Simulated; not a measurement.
## Defect calculation, host GaSe

The calculation used DFT PBEsol, scalar-relativistic, plane waves, PAW. Settings: 420 eV cutoff, 2×2×2 k-mesh, Gaussian smearing of 0.01 eV, collinear spin in charge 0 alone.

Host crystal, relaxed:

```
Ga Se
1.0
     1.87345    1.08164    8.16846
    -1.87345    1.08164    8.16846
     0.00000   -2.16328    8.16846
Ga Se
2 2
Direct
  0.95020 0.95020 0.95020
  0.04945 0.04945 0.04945
  0.23572 0.23572 0.23572
  0.43062 0.43062 0.43062
```

Supercell of 28 atoms, rows in host cell vectors: 2 -3 1; 3 -1 -2; 2 -1 0. Atoms relax at the host's cell from a start displaced at random by 0.06 Å near the defect, so other minima may exist. The cell is small, so energies carry finite-size errors of tenths of an eV. The host's Kohn–Sham gap is 1.03 eV. Atoms are taken from and returned to the elements' standard states. Charged cells are corrected for image charges with the computed static dielectric tensor (mean 9.7) and aligned with the host's potential at far atoms (alignment terms reach 0.15 eV; the program doubts the alignment in some charges, where it is up to 0.15 eV). No band-filling term is added, and the Fermi level counts from the host's valence band top.

Starting moments were lost in some runs.

The defect is an interstitial at (0.833, 0.833, 0.833) of the host cell.

```json
{"charge": "+1", "E_f at the valence band top (eV)": "-1.23", "over the neutral state (eV)": "-0.98", "moment (μB)": "0.00", "largest move (Å)": "0.19", "atoms near the site": "3 Se at 2.80 Å, 3 Se at 2.84 Å, 1 Ga at 3.11 Å"}
{"charge": "0", "E_f at the valence band top (eV)": "-0.25", "over the neutral state (eV)": "0.00", "moment (μB)": "0.00", "largest move (Å)": "0.19", "atoms near the site": "3 Se at 2.80 Å, 3 Se at 2.83 Å, 1 Ga at 3.11 Å"}
```

Among the charges computed the stable one is +1 at the valence band top, changing to 0 at 0.98 eV. In charge 0 the cell has partly filled bands: a level of the defect may be part filled, the carrier may sit in the host's bands, or levels may cross between the k points, so transitions that involve it are doubtful. Without the alignment that the program doubts, the level (+1/0) would lie at 1.14 eV, outside the gap, so these runs don't decide whether the defect changes charge there. Other sites of the defect weren't tried.

Task: Which element is it? Judge by the nearest distance in charge 0 and covalent radii.
A. N
B. Na
C. Mg
D. S
E. C

Result: B. The nearest neighbour is Se at 2.80 Å, and the summed covalent radii with Se are 1.96 Å for C, 2.61 Å for Mg, 1.91 Å for N, 2.86 Å for Na, 2.25 Å for S, so Na fits best. Bonds can miss such sums by a tenth of an ångström or more.

Cost: 6 of the runs behind this took 2.2 s to 2.4 min of wall time each (median 8.8 s), on 1 to 4 threads of AMD EPYC 7R43 (Zen 3) or Intel Xeon 6975P-C (Granite Rapids), where recorded. For example: PBEsol single point (28 atoms), 11 s on 4 threads; PBEsol relaxation (2 runs, 29 atoms), 59 s to 2.4 min each on 4 threads. Launch command of the longest: `dft run input.yaml --threads 4 --pin off --max-ram 10240MiB --backend cpu --events-out ev --progress --plain --runs-dir out`. Each time covers all that its run computed. Some machines were shared, and the program was a development build.
